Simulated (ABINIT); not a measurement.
# ZnO (zincite) (P1) in ABINIT: convergence with pawecutdg

Aim: find how far pawecutdg must go before the results for ZnO (zincite) settle, at LDA. This setting moves, with any that are tied to it; all else stays.

Program: ABINIT 10.8.3 (patched build). These are calculated values, not measurements. Logs are shortened: lines on timing, memory, paths and dates and some standing lists are left out, and cuts for length are marked. The log counts tension as positive stress, the text compression.

### Step 1. The cell of the first run

The typed cell holds 4 atoms: a = 3.249 Å, b = 3.249 Å, c = 5.206 Å, α = 90.00°, β = 90.00°, γ = 120.00°.

The cell isn't the ideal one: atoms moved at random, drawn with an rms of 0.05 Å.

### Step 2. With pawecutdg 23 Ha

Contents of run.abi:

```
# Pseudopotentials
pp_dirpath "./"
pseudos "Zn.LDA_PW-JTH.xml, O.LDA_PW-JTH.xml"

# Structure
acell 3*1.0
rprim
     6.1403022146     0.0000000000     0.0000000000
    -3.0701511073     5.3176577047     0.0000000000
     0.0000000000     0.0000000000     9.8373642945
ntypat 2
znucl 30 8
natom 4
typat 1 1 2 2
xcart
     1.6210911338     0.9604547007    -0.0397976453
    -0.0209856557     1.8335549187     2.6765673394
    -0.0213771973     1.9037778713     4.6220240841
     1.6670493461     0.9430361443     2.0034847829 Angstrom
chkprim 0
chksymtnons 0
tolsym 1.0e-6

# Plane-wave basis
ecut 23.0
pawecutdg 23.0

# k points
kptopt 1
ngkpt 6 6 4
nshiftk 1
shiftk 0.0 0.0 0.0

# Exchange and correlation
ixc 7

# Bands and occupations
nband 22
occopt 4
tsmear 0.00367493

# SCF cycle
nstep 100
tolvrs 1.0e-9

# Output
iomode 3
prtwf 0
prtden 0
prteig 0
prtebands 0
enunit 1
prtvol 2
```

Potentials or basis: JTH PAW LDA v2.0.

Command:

```bash
$ abinit run.abi > log 2>&1
```

run.abo:

```text
.Version 10.8.3 of ABINIT
 Symmetries : space group P1 (#  1); Bravais aP (primitive triclinic)
================================================================================
 Values of the parameters that define the memory need of the present run
     intxc =       0    ionmov =       0      iscf =      17    lmnmax =      18
     lnmax =       6     mgfft =      45  mpssoang =       3    mqgrid =    3001
     natom =       4  nloc_mem =       2    nspden =       1   nspinor =       1
    nsppol =       1      nsym =       1    n1xccc =       1    ntypat =       2
    occopt =       4   xclevel =       1
       mpw =        1713          nfft =       40500          nkpt =          76
 PAW method is used; the additional fine FFT grid is defined by:
   mgfftf=        45    nfftf =     40500
================================================================================
================================================================================

--------------------------------------------------------------------------------
------------- Echo of variables that govern the present computation ------------
--------------------------------------------------------------------------------
 -outvars: echo values of preprocessed input variables --------
            acell      1.0000000000E+00  1.0000000000E+00  1.0000000000E+00 Bohr
              amu      6.53900000E+01  1.59994000E+01
          chkprim           0
      chksymtnons           0
             ecut      2.30000000E+01 Hartree
           enunit           1
              ixc           7
         kptrlatt        6    0    0      0    6    0      0    0    4
          kptrlen      3.68418133E+01
            natom           4
            nband          22
            ngfft          30      30      45
          ngfftdg          30      30      45
             nkpt          76
            nstep         100
             nsym           1
           ntypat           2
           occopt           4
        pawecutdg      2.30000000E+01 Hartree
           prtden           0
        prtebands           0
           prteig           0
           prtvol           2
            prtwf           0
            rprim      6.1403022146E+00  0.0000000000E+00  0.0000000000E+00
                      -3.0701511073E+00  5.3176577047E+00  0.0000000000E+00
                       0.0000000000E+00  0.0000000000E+00  9.8373642945E+00
          spgroup           1
           tolsym      1.00000000E-06
           tolvrs      1.00000000E-09
           tsmear      3.67493000E-03 Hartree
            typat      1  1  2  2
           useylm           1
           xangst      1.6210911338E+00  9.6045470070E-01 -3.9797645300E-02
                      -2.0985655700E-02  1.8335549187E+00  2.6765673394E+00
                      -2.1377197300E-02  1.9037778713E+00  4.6220240841E+00
                       1.6670493461E+00  9.4303614430E-01  2.0034847829E+00
            xcart      3.0634182680E+00  1.8149963407E+00 -7.5206650073E-02
[... 789 lines left out ...]
 -11.49332  -10.81129   -0.56064   -0.25511    0.31741    0.44646    0.60319    0.73538
   1.28502    1.41892    1.47327    1.55141    1.85373    2.12329    4.01382    4.39501
   4.55262    4.67548   11.32365   11.34433   13.96581   14.28081
 kpt#  74, nband= 22, wtk=  0.01389, kpt=  0.1667  0.5000  0.5000 (reduced coord)
 -11.49660  -10.81304   -0.38316   -0.18114    0.23369    0.40126    0.52382    0.68255
   1.25504    1.36895    1.49850    1.58030    2.16256    2.38778    3.51271    3.99032
   4.48916    4.69527   11.76392   12.03495   14.14252   14.49981
 kpt#  75, nband= 22, wtk=  0.01389, kpt=  0.3333  0.5000  0.5000 (reduced coord)
 -11.49827  -10.81188   -0.40234   -0.17976    0.21433    0.43013    0.53842    0.67876
   1.26272    1.36577    1.49436    1.58008    2.19042    2.39376    3.51868    3.95183
   4.48879    4.66623   11.82263   12.10160   14.07179   14.42029
 kpt#  76, nband= 22, wtk=  0.00694, kpt=  0.5000  0.5000  0.5000 (reduced coord)
 -11.49667  -10.80897   -0.58181   -0.25891    0.27272    0.49803    0.61960    0.74012
   1.28576    1.41084    1.47728    1.55081    1.89265    2.14543    4.04956    4.32935
   4.50694    4.63577   11.41539   11.45699   13.84746   14.15952
 Total charge density [el/Bohr^3]
)     Maximum=    1.9460E+00  at reduced coord.    0.6667    0.3333    0.0000
)Next maximum=    1.9426E+00  at reduced coord.    0.3333    0.6667    0.5111
)     Minimum=    3.2862E-03  at reduced coord.    0.0000    0.0000    0.2000
)Next minimum=    3.3159E-03  at reduced coord.    0.0000    0.0000    0.2222
   Integrated=    3.6000E+01

--- !EnergyTerms
iteration_state     : {dtset: 1, }
comment             : Components of total free energy in Hartree
kinetic             :  2.83536745407737E+01
hartree             :  4.03879283607229E+01
xc                  : -9.24402443988080E+00
Ewald energy        : -1.08733037699993E+02
psp_core            :  2.66397992596418E+00
local_psp           : -1.49072671479653E+02
PAW spherical_terms :  3.42479157231777E+01
internal            : -1.61396235068888E+02
'-kT*entropy'       :  2.52566135064578E-05
total_energy        : -1.61396209812275E+02
total_energy_eV     : -4.39181460383919E+03
...

--- !EnergyTermsDC
iteration_state     : {dtset: 1, }
comment             : '"Double-counting" decomposition of free energy'
band_energy         :  5.06709892854495E-01
Ewald energy        : -1.08733037699993E+02
psp_core            :  2.66397992596418E+00
xc_dc               : -3.78277352842571E+01
PAW spherical_terms : -1.80061657350498E+01
internal            : -1.61396248900482E+02
'-kT*entropy'       :  2.52566135064578E-05
total_energy_dc     : -1.61396223643868E+02
total_energy_dc_eV  : -4.39181498021602E+03
...

--- !EnergyTermsWithPAWCore
iteration_state     : {dtset: 1, }
comment             : 'Components of total free energy, including PAW core contributions'
Total energy        : -3.73646740810391E+03
Total energy DC     : -3.73646742193550E+03
Total energy (eV)   : -1.01674457837435E+05
Total energy DC (eV): -1.01674458213812E+05
...

 Cartesian components of stress tensor (hartree/bohr^3)
  sigma(1 1)=  2.27745427E-04  sigma(3 2)= -2.29666775E-05
  sigma(2 2)=  2.68677749E-04  sigma(3 1)= -2.24843530E-05
  sigma(3 3)=  2.42409314E-04  sigma(2 1)= -6.18183673E-05

-Cartesian components of stress tensor (GPa)         [Pressure= -7.2457E+00 GPa]
- sigma(1 1)=  6.70050180E+00  sigma(3 2)= -6.75702980E-01
- sigma(2 2)=  7.90477229E+00  sigma(3 1)= -6.61512503E-01
- sigma(3 3)=  7.13192823E+00  sigma(2 1)= -1.81875916E+00

== END DATASET(S) ==============================================================
================================================================================

 -outvars: echo values of variables after computation  --------
            acell      1.0000000000E+00  1.0000000000E+00  1.0000000000E+00 Bohr
           etotal     -1.6139622364E+02
            fcart     -2.2804547943E-03  8.1262017925E-05  1.6258800488E-02
                       8.5134312906E-03  6.0792818044E-03 -1.4575950605E-02
                       3.5501039531E-03 -9.7026221182E-04 -5.8074044774E-04
                      -9.7830804494E-03 -5.1902816105E-03 -1.1021094359E-03
            rprim      6.1403022146E+00  0.0000000000E+00  0.0000000000E+00
                      -3.0701511073E+00  5.3176577047E+00  0.0000000000E+00
                       0.0000000000E+00  0.0000000000E+00  9.8373642945E+00
           strten      2.2774542704E-04  2.6867774915E-04  2.4240931356E-04
                      -2.2966677492E-05 -2.2484352986E-05 -6.1818367324E-05
           xangst      1.6210911338E+00  9.6045470070E-01 -3.9797645300E-02
                      -2.0985655700E-02  1.8335549187E+00  2.6765673394E+00
                      -2.1377197300E-02  1.9037778713E+00  4.6220240841E+00
                       1.6670493461E+00  9.4303614430E-01  2.0034847829E+00
             xred      6.6956100045E-01  3.4131500022E-01 -7.6450000042E-03
                       3.1933500022E-01  6.5158700044E-01  5.1416000034E-01
                       3.3169200024E-01  6.7654200046E-01  8.8787600061E-01
                       6.8061000045E-01  3.3512500024E-01  3.8486300027E-01
 Calculation completed.
```

Run time: 4.3 min. Hardware: 1 thread of Arm Neoverse V1, shared host; peak memory 0.15 GiB.

Results:

| Quantity | Value |
| --- | --- |
| Free energy | -4391.8150 eV |
| Pressure | -7.2 GPa |
| Largest force | 0.923 eV/Å |
| Band gap on the k mesh | 0.69 eV, direct |

### Step 3. With pawecutdg 27.6

Changes to run.abi since step 2:

```diff
@@ -25,3 +25,3 @@
 ecut 23.0
-pawecutdg 23.0
+pawecutdg 27.6
```

Potentials or basis: JTH PAW LDA v2.0.

Command:

```bash
$ abinit run.abi > log 2>&1
```

Run time: 4.3 min. Hardware: 1 thread of Arm Neoverse V1, shared host; peak memory 0.15 GiB.

Results (log left out):

- Free energy: -4391.8166 eV
- Pressure: -7.2 GPa
- Largest force: 0.920 eV/Å
- Band gap on the k mesh: 0.69 eV, direct

### Step 4. With pawecutdg 34.5

Changes to run.abi since step 3:

```diff
@@ -25,3 +25,3 @@
 ecut 23.0
-pawecutdg 27.6
+pawecutdg 34.5
```

Command:

```bash
$ abinit run.abi > log 2>&1
```

Wall time 4.3 min (1 thread of Arm Neoverse V1, shared host); peak memory 0.16 GiB.

The run converged. Its results:

| Property | Result |
| --- | --- |
| Free energy | -4391.8168 eV |
| Pressure | -7.2 GPa |
| Largest force | 0.917 eV/Å |
| Band gap on the k mesh | 0.69 eV, direct |

### Step 5. With pawecutdg 41.4

Changes to run.abi since step 4:

```diff
@@ -25,3 +25,3 @@
 ecut 23.0
-pawecutdg 34.5
+pawecutdg 41.4
```

Command:

```bash
$ abinit run.abi > log 2>&1
```

Run time: 4.5 min. Hardware: 1 thread of Arm Neoverse V1, shared host; peak memory 0.16 GiB.

It converged, with:

```yaml
Free_energy: -4391.8172 eV
Pressure: -7.2 GPa
Largest_force: 0.919 eV/Å
Band_gap_on_the_k_mesh: 0.69 eV, direct
```

### Step 6. With pawecutdg 50.6

Changes to run.abi since step 5:

```diff
@@ -25,3 +25,3 @@
 ecut 23.0
-pawecutdg 41.4
+pawecutdg 50.6
```

Potentials or basis: JTH PAW LDA v2.0.

Command:

```bash
$ abinit run.abi > log 2>&1
```

Wall time 4.3 min (1 thread of Arm Neoverse V1, shared host); peak memory 0.16 GiB.

It converged, with:

```yaml
Free_energy: -4391.8174 eV
Pressure: -7.2 GPa
Largest_force: 0.918 eV/Å
Band_gap_on_the_k_mesh: 0.69 eV, direct
```

### Step 7. With pawecutdg 62.1

Changes to run.abi since step 6:

```diff
@@ -25,3 +25,3 @@
 ecut 23.0
-pawecutdg 50.6
+pawecutdg 62.1
```

Command:

```bash
$ abinit run.abi > log 2>&1
```

It took 4.3 min on 1 thread of Arm Neoverse V1, shared host; peak memory 0.18 GiB.

The run converged. Its results:

```yaml
Free_energy: -4391.8173 eV
Pressure: -7.2 GPa
Largest_force: 0.916 eV/Å
Band_gap_on_the_k_mesh: 0.69 eV, direct
```

### Step 8. With pawecutdg 75.9

Changes to run.abi since step 7:

```diff
@@ -25,3 +25,3 @@
 ecut 23.0
-pawecutdg 62.1
+pawecutdg 75.9
```

Command:

```bash
$ abinit run.abi > log 2>&1
```

Run time: 4.6 min. Hardware: 1 thread of Arm Neoverse V1, shared host; peak memory 0.19 GiB.

The run converged. Its results:

- Free energy: -4391.8173 eV
- Pressure: -7.2 GPa
- Largest force: 0.916 eV/Å
- Band gap on the k mesh: 0.69 eV, direct

### Step 9. Summary

| pawecutdg | energy less the tightest run (meV/atom) | largest force (eV/Å) | SCF cycles | CPU time (s) | peak memory (GiB) |
| --- | --- | --- | --- | --- | --- |
| 23 Ha | 0.59 | 0.923 | 35 | 260 | 0.15 |
| 27.6 | 0.18 | 0.920 | 34 | 260 | 0.15 |
| 34.5 | 0.13 | 0.917 | 34 | 260 | 0.16 |
| 41.4 | 0.04 | 0.919 | 35 | 270 | 0.16 |
| 50.6 | -0.02 | 0.918 | 34 | 260 | 0.16 |
| 62.1 | 0.00 | 0.916 | 34 | 260 | 0.18 |
| 75.9 | 0.00 | 0.916 | 36 | 270 | 0.19 |

Against the tightest run, the energy stays within 1 meV/atom from 23 Ha on; the largest force stays within 0.005 eV/Å from 27.6 on. The tightest run that finished is the yardstick and may itself not be fully converged.

Caveats: the atomic spheres overlap.
